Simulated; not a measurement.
**InSb**

Computed with an electronic-structure code (plane waves, PAW, 420 eV cutoff): PBEsol, scalar-relativistic, no spin polarisation, 8×8×8 k-mesh, Gaussian smearing of 0.05 eV. The datasets are the program's generated set soft_2.

```
CELL_PARAMETERS angstrom
0.00000 3.25977 3.25977
3.25977 0.00000 3.25977
3.25977 3.25977 0.00000
ATOMIC_POSITIONS crystal
In 0.00000 0.00000 0.00000
Sb 0.75000 0.75000 0.75000
```

The chain of runs began from a cell as deposited in COD, expanded in volume.

The cell is relaxed to zero pressure at this level.

The cell has space group F-43m (read at 0.01 Å). In it the stress is 0.00, 0.00, 0.00, 0.00, 0.00, 0.00 GPa and the largest force component 0.000 eV/Å. Each change below starts from this cell, without further relaxation. Stress is in GPa, positive in compression, in the order xx, yy, zz, yz, xz, xy; energies are counted from the cell above and are free energies with the smearing's entropy, which match forces and stress in a metal.

Question: What happens when atom 1 (In) is moved by 0.20 Å along y?

Answer: The energy changes by 129.0 meV per cell, and the force on it along the shift is -1.278 eV/Å (−F/u = 6.39 eV/Å²). Stress: 0.86, 0.08, 0.86, 0.00, -3.35, 0.00. The gap on the mesh goes from zero (metallic) to 0.11 eV (close to the smearing width).
| atom | Fx (eV/Å) | Fy | Fz |
| --- | --- | --- | --- |
| In1 | 0.000 | -1.278 | 0.000 |
| Sb2 | 0.000 | 1.278 | 0.000 |
In a harmonic crystal the energy would rise by −½F·u = ½ × 6.39 × 0.20² eV = 127.8 meV, which matches.

Question: A single strain component, atoms carried along, gave the stress 0.01, 0.01, 0.01, 0.00, -0.45, 0.00. Which component, and about how large?

Answer: An engineering strain of 1 % in xz; the energy changes by 1.0 meV per cell.

No spin–orbit coupling, a notable omission for heavy elements. At this volume the filled and empty bands only touch, so this is a zero-gap semimetal rather than a metal, and a semilocal functional can cause such a touching.

Timing: 3 timed runs behind this (PBEsol single point; inputs of 2 atoms) took 5.2 to 11 s of wall time each, on 4 threads (processor not recorded). The program was a development build.
